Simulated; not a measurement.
# TaS2 (R3m): reference runs, part 2 of 2

**4. Single point, PBE, 19.13 Å³/atom (volume scaled by 0.94)**

input.yaml reads:

```yaml
crystal:
  lattice:
    - [1.6347460483, 0.9438210711, 6.1992260361]
    - [-1.6347460483, 0.9438210711, 6.1992260361]
    - [0.0, -1.8876421421, 6.1992260361]
  atoms:
    - { symbol: Ta, position: [0.16674899, 0.16674899, 0.16674899] }
    - { symbol: S, position: [0.41844593, 0.41844593, 0.41844593] }
    - { symbol: S, position: [0.58180508, 0.58180508, 0.58180508] }
hamiltonian:
  xc: pbe
  pseudopotentials: { kind: paw }
kpoints:
  mp_grid: { grid: [9, 9, 9] }
scf:
  occupations: { method: fermi_dirac, width: 0.05 }
output:
  forces: true
  stress: true
  eigenvalues: true
```

Started as:

```sh
$ dft run input.yaml --threads 2 --pin off --max-ram 5120MiB --backend cpu --events-out ev --progress --plain --runs-dir out
```

Run time: 2.1 s. Hardware: 2 threads of Intel Xeon 6975P-C (Granite Rapids), shared host; peak memory 0.44 GiB.

The run converged. Its results:

```
Free energy            : -11739.4314 eV
Pressure               : 10.4 GPa
Largest force          : 1.221 eV/Å
Band gap on the k mesh : none (metal or under the smearing width)
```

Caveat: forces of over 1 eV/Å show positions far from the minimum, so gaps and moduli don't describe the material at rest.

**5. Single point, PBE, 19.54 Å³/atom (volume scaled by 0.96)**

Edit input.yaml of step 4 so:

```diff
@@ -2,5 +2,5 @@
   lattice:
-    - [1.6347460483, 0.9438210711, 6.1992260361]
-    - [-1.6347460483, 0.9438210711, 6.1992260361]
-    - [0.0, -1.8876421421, 6.1992260361]
+    - [1.6462587237, 0.9504679173, 6.2428839959]
+    - [-1.6462587237, 0.9504679173, 6.2428839959]
+    - [0.0, -1.9009358346, 6.2428839959]
   atoms:
```

Started as:

```sh
$ dft run input.yaml --threads 2 --pin off --max-ram 5120MiB --backend cpu --events-out ev --progress --plain --runs-dir out
```

It took 2 s on 2 threads of Intel Xeon 6975P-C (Granite Rapids), shared host; peak memory 0.44 GiB.

It converged, with:

| Item | Value |
| --- | --- |
| Free energy | -11739.4980 eV |
| Pressure | 7.1 GPa |
| Largest force | 0.849 eV/Å |
| Band gap on the k mesh | none (metal or under the smearing width) |

**6. Single point, PBE, 19.94 Å³/atom (volume scaled by 0.98)**

Edit input.yaml of step 5 so:

```diff
@@ -2,5 +2,5 @@
   lattice:
-    - [1.6462587237, 0.9504679173, 6.2428839959]
-    - [-1.6462587237, 0.9504679173, 6.2428839959]
-    - [0.0, -1.9009358346, 6.2428839959]
+    - [1.657612591, 0.9570230756, 6.2859397289]
+    - [-1.657612591, 0.9570230756, 6.2859397289]
+    - [0.0, -1.9140461512, 6.2859397289]
   atoms:
```

Potentials or basis: built-in PAW.

Started as:

```sh
$ dft run input.yaml --threads 2 --pin off --max-ram 5120MiB --backend cpu --events-out ev --progress --plain --runs-dir out
```

It took 1.9 s on 2 threads of Intel Xeon 6975P-C (Granite Rapids), shared host; peak memory 0.43 GiB.

The run converged. Its results:

```yaml
Free_energy: -11739.5405 eV
Pressure: 4.1 GPa
Largest_force: 0.504 eV/Å
Band_gap_on_the_k_mesh: none (metal or under the smearing width)
```

**7. Single point, PBE, 20.35 Å³/atom**

Edit input.yaml of step 6 so:

```diff
@@ -2,5 +2,5 @@
   lattice:
-    - [1.657612591, 0.9570230756, 6.2859397289]
-    - [-1.657612591, 0.9570230756, 6.2859397289]
-    - [0.0, -1.9140461512, 6.2859397289]
+    - [1.6688130158, 0.9634896439, 6.328413583]
+    - [-1.6688130158, 0.9634896439, 6.328413583]
+    - [0.0, -1.9269792878, 6.328413583]
   atoms:
```

Started as:

```sh
$ dft run input.yaml --threads 2 --pin off --max-ram 5120MiB --backend cpu --events-out ev --progress --plain --runs-dir out
```

It took 2.3 s on 2 threads of Intel Xeon 6975P-C (Granite Rapids), shared host; peak memory 0.44 GiB.

It converged, with:

```yaml
Free_energy: -11739.5613 eV
Pressure: 1.4 GPa
Largest_force: 0.185 eV/Å
Band_gap_on_the_k_mesh: none (metal or under the smearing width)
```

**8. Single point, PBE, 20.76 Å³/atom (volume scaled by 1.02)**

Edit input.yaml of step 7 so:

```diff
@@ -2,5 +2,5 @@
   lattice:
-    - [1.6688130158, 0.9634896439, 6.328413583]
-    - [-1.6688130158, 0.9634896439, 6.328413583]
-    - [0.0, -1.9269792878, 6.328413583]
+    - [1.6798650797, 0.969870556, 6.3703248281]
+    - [-1.6798650797, 0.969870556, 6.3703248281]
+    - [0.0, -1.939741112, 6.3703248281]
   atoms:
```

Started as:

```sh
$ dft run input.yaml --threads 2 --pin off --max-ram 5120MiB --backend cpu --events-out ev --progress --plain --runs-dir out
```

It took 2.1 s on 2 threads of Intel Xeon 6975P-C (Granite Rapids), shared host; peak memory 0.45 GiB.

The run converged. Its results:

- Free energy: -11739.5626 eV
- Pressure: -1.0 GPa
- Largest force: 0.114 eV/Å
- Band gap on the k mesh: none (metal or under the smearing width)

**9. Single point, PBE, 21.16 Å³/atom (volume scaled by 1.04)**

Edit input.yaml of step 8 so:

```diff
@@ -2,5 +2,5 @@
   lattice:
-    - [1.6798650797, 0.969870556, 6.3703248281]
-    - [-1.6798650797, 0.969870556, 6.3703248281]
-    - [0.0, -1.939741112, 6.3703248281]
+    - [1.6907736002, 0.9761685932, 6.4116917329]
+    - [-1.6907736002, 0.9761685932, 6.4116917329]
+    - [0.0, -1.9523371864, 6.4116917329]
   atoms:
```

Potentials or basis: built-in PAW.

Started as:

```sh
$ dft run input.yaml --threads 2 --pin off --max-ram 5120MiB --backend cpu --events-out ev --progress --plain --runs-dir out
```

The log of the run:

```text
Warning: RAYON_NUM_THREADS=2 ignored (pool sized by the plan → 2); use --threads N
basis.fft_grid_basis auto: the FFT boxes are laid along the combinations [[1, 0, -1], [0, 1, -1], [0, 0, 1]] of the cell's own vectors, 3.382, 3.382 and 6.702 Å long. The dense box has 24×24×45 points. Along the cell's own vectors, as sized, it would have 45×45×45, 3.52 times as many. Of the 6 symmetry operations that the crystal satisfies within crystal.symmetry.tolerance (time reversal apart; of a slab, those that keep its plane) the dense box along the cell's own vectors carries 6, and the one as laid loses 4 of those. basis.fft_grid_basis: typed keeps the cell's own vectors: state it where this run's energies or levels are differenced outside the engine with another run's, or held beside a run that keeps those vectors.
Engine: dft, x86_64-unknown-linux-gnu
Pseudopotentials: kind: paw
Pseudopotential: Ta, paw, valence charge 13, recommended cutoff 420 eV (normal), Ta.paw
Pseudopotential: S, paw, valence charge 6, recommended cutoff 420 eV (normal), S.paw
Functional definition: PBE
  parameter kappa = 0.804
  parameter beta = 0.06672455060314922
  exchange = pbe_x(kappa = kappa, mu = beta*pi^2/3)
  correlation = pbe_c(beta = beta)
Crystal: 3 atoms, lattice volume = 63.494 Å³
Basis set: ecut = 420 eV, 1245 PW (Γ), FFT grids on a1−a3, a2−a3, a3, exchange–correlation on 48×48×90 points (8 copies of the dense FFT grid, shifted against one another)
Bands: 17, of which v1, the nominal top of the filled ones, is band 13 counted from 1 (12 counted from 0)
Symmetry: 6 space group operations
Space group: R3m (ITA 160), of the structure as read, at distance tolerance 4.0e-5 Å
k-points: 85 of 729 (time reversal used)
Non-local potential: Ta, projectors of the file, l = 0: 3, l = 1: 2, l = 2: 2, l = 3: 1
Non-local potential: S, projectors of the file, l = 0: 2, l = 1: 2, l = 2: 2
PAW form: soft (Blöchl's): semilocal exchange-correlation on the pseudo side does not see the compensation charge
PAW one-centre angular grid: Ta, 590 points (default); XC on 64 Gauss nodes
[... 17 lines left out ...]
E sigma→0 (E₀):  -11739.536187 eV
Entropy (-TS):   -0.020167 eV (-6.722 meV/atom)
Fermi energy:    8.337274 eV
--- Per-component energies (eV) ---
  E_band       = -221.967540
  E_kinetic    = 577.182094
  E_local      = -1605.785860  (includes V_loc(G=0)·N_el)
  E_nonlocal   = 70.650828
  E_hartree    = 618.366217
  E_xc         = -412.090274
  E_vxc        = -378.119392  (∫ρ·V_xc dr)
  E_paw        = -9596.896741  (= ΣΔE_a)
  E_vpaw       = -122.634728  (= ΣTr[D̂ρ^β])
  E_aug_tail   = 0.000151  (compensation charges beyond the density's cutoff)
  E_ewald      = -1390.952519
  E_smearing   = -0.020167  (= −TS)
  E_closure    = 0.000000  (closes the sum)
  Σ components = -11739.546270   (vs F -11739.546270, Δ=0.00e0)
--- Forces (eV/Å), atoms counted from 1 ---
  atom   1  Ta     0.00000000    -0.00000000    -0.00129012
  atom   2  S      0.00000000    -0.00000000     0.38712581
  atom   3  S      0.00000000    -0.00000000    -0.38586782
  max |Σ_I F_I| component: 3.21e-5 eV/Å
--- Stress (GPa, compression-positive) ---
       -3.712208       0.000000       0.000000
        0.000000      -3.712208       0.000000
        0.000000       0.000000      -2.237964
  P = ⅓ Tr σ = -3.2208 GPa (-32.208 kbar)
--- Band table (eV; the first three rows and the last of 85) ---
  k-point 0: bands = ["-59.7806", "-26.2580", "-26.1713", "-26.1713", "-5.5893", "-3.9214", "2.5381", "5.9227", "5.9227", "6.9748", "6.9748", "7.7902", "9.0924", "11.4224", "11.4224", "11.5899", "11.5899"]
  k-point 1: bands = ["-59.7793", "-26.2524", "-26.2014", "-26.1783", "-5.4290", "-3.8823", "2.7464", "5.4380", "6.0662", "6.4762", "6.7218", "7.8235", "9.0127", "11.2412", "11.4729", "11.4941", "11.7574"]
  k-point 2: bands = ["-59.7761", "-26.2769", "-26.2383", "-26.1959", "-4.9971", "-3.7770", "3.2599", "4.4976", "5.5862", "6.2016", "6.4278", "7.5601", "8.5369", "11.0720", "11.3828", "11.9036", "12.4152"]
  k-point 84: bands = ["-59.7793", "-26.2524", "-26.2014", "-26.1783", "-5.2933", "-4.1201", "3.4921", "5.4179", "5.8060", "6.0450", "6.7568", "7.0374", "9.3984", "11.3894", "11.3974", "11.6034", "11.8234"]
```

Run time: 2 s. Hardware: 2 threads of Intel Xeon 6975P-C (Granite Rapids), shared host; peak memory 0.45 GiB.

What came out:

- Free energy: -11739.5463 eV
- Pressure: -3.2 GPa
- Largest force: 0.387 eV/Å
- Band gap on the k mesh: none (metal or under the smearing width)

**10. Single point, PBE, 21.57 Å³/atom (volume scaled by 1.06)**

Edit input.yaml of step 9 so:

```diff
@@ -2,5 +2,5 @@
   lattice:
-    - [1.6907736002, 0.9761685932, 6.4116917329]
-    - [-1.6907736002, 0.9761685932, 6.4116917329]
-    - [0.0, -1.9523371864, 6.4116917329]
+    - [1.7015431491, 0.9823863952, 6.4525316348]
+    - [-1.7015431491, 0.9823863952, 6.4525316348]
+    - [0.0, -1.9647727904, 6.4525316348]
   atoms:
@@ -20 +20,5 @@
   eigenvalues: true
+  write_density: true
+  write_potential: true
+  elf: true
+  volumetric_format: npy
```

Started as:

```sh
$ dft run input.yaml --threads 2 --pin off --max-ram 5120MiB --backend cpu --events-out ev --progress --plain --runs-dir out
```

Wall time 3.6 s (2 threads of Intel Xeon 6975P-C (Granite Rapids), shared host); peak memory 0.45 GiB.

It converged, with:

* Free energy: -11739.5141 eV
* Pressure: -5.2 GPa
* Largest force: 0.641 eV/Å
* Band gap on the k mesh: none (metal or under the smearing width)

**11. Equation of state, PBE**

No new run: the results of the series are fitted here.

What came out:

- Equilibrium volume: 20.58 Å³/atom
- Bulk modulus at fixed shape and positions: 122 GPa
- Pressure derivative of the bulk modulus: 4.2

Energy against volume, from the lowest point:
```
volume (Å³/atom)  energy (meV/atom)
          19.130              43.74
          19.537              21.55
          19.944               7.38
          20.351               0.43
          20.758               0.00
          21.165               5.45
          21.572              16.18
```

Caveat: the cell was scaled at fixed shape and fractional positions, which overstates the stiffness of a crystal with free parameters, most of all of layers and chains.

**12. Overview**

```tsv
task	cell	gap on the mesh (eV)	pressure (GPa)	largest force (eV/Å)
single point	as given	none	1.4	0.18
single point	atoms moved at random, drawn with an rms of 0.05 Å	none	2.1	0.51
equation of state	as given	-	-	-
```

Alike in all rows: level PBE; potentials or basis built-in PAW; no spin polarisation; k mesh 9 × 9 × 9; cutoff (eV) 420; smearing fermi-dirac 0.05 eV.

Caveats: the cell was scaled at fixed shape and fractional positions, which overstates the stiffness of a crystal with free parameters, most of all of layers and chains (some runs).

Total energies depend on the potentials used, so only differences within one code and one set of settings carry meaning.
